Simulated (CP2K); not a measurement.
**SnSb (Stistaite) in CP2K: convergence with smearing width**

Crystal: SnSb (Stistaite).

```
Sb Sn
1.0
     4.35369    0.00000    0.00000
     2.22345    3.74311    0.00000
     2.22345    1.26539    3.52274
Sb Sn
1 1
Direct
  0.50437 0.49404 0.50210
  0.00214 0.99944 0.99961
```

The cell isn't the ideal one: atoms moved at random, drawn with an rms of 0.02 Å.

| Item | Value |
| --- | --- |
| Program | CP2K 2026.2 |
| Task | single point |
| Functional | LDA |
| Potentials or basis | GTH_POTENTIALS Sb GTH-PADE-q5, Sn GTH-PADE-q4; DZVP-MOLOPT-SR-GTH basis |
| Density cutoff | 6123 eV |
| k mesh | 6 × 6 × 6 |
| Occupations | fermi-dirac, width 0.5 eV |
| Spin | no spin polarisation |

These are the settings of the first run; the series varies smearing width, with any setting tied to it.

Hardware: 1 thread of Arm Neoverse V1 (shared host).

Problem. The values tried are 0.5 eV, 0.3 eV, 0.2 eV, 0.1 eV, 0.05 eV, 0.025 eV, 0.01 eV, loosest first. From which on does the largest force stay within 0.005 eV/Å of the tightest run that finished?

Solution. From 0.2 eV on.

```tsv
smearing width	energy less the tightest run, at zero smearing (meV/atom)	pressure (GPa)	largest force (eV/Å)	SCF cycles	CPU time (s)	peak memory (GiB)
0.5 eV	0.35	-0.86	0.019	11	19	0.26
0.3 eV	-0.32	-1.80	0.020	11	19	0.26
0.2 eV	-0.05	-2.16	0.023	11	19	0.26
0.1 eV	-1.29	-2.42	0.025	11	19	0.26
0.05 eV	-0.85	-2.46	0.027	11	19	0.26
0.025 eV	-0.26	-2.45	0.027	11	19	0.26
0.01 eV	0.00	-2.46	0.028	11	19	0.26
```

Against the tightest run, the energy stays within 1 meV/atom from 0.05 eV on; the pressure stays within 0.1 GPa from 0.1 eV on. Narrower smearing needs a denser k mesh, so at a fixed mesh the narrowest width isn't the most accurate. The tightest run that finished is the yardstick and may itself not be fully converged.

Caveat, for the tightest run too: the basis of atomic orbitals isn't converged, which shifts pressures, moduli and gaps. Spin-orbit coupling is left out, which matters for the levels of Sb.
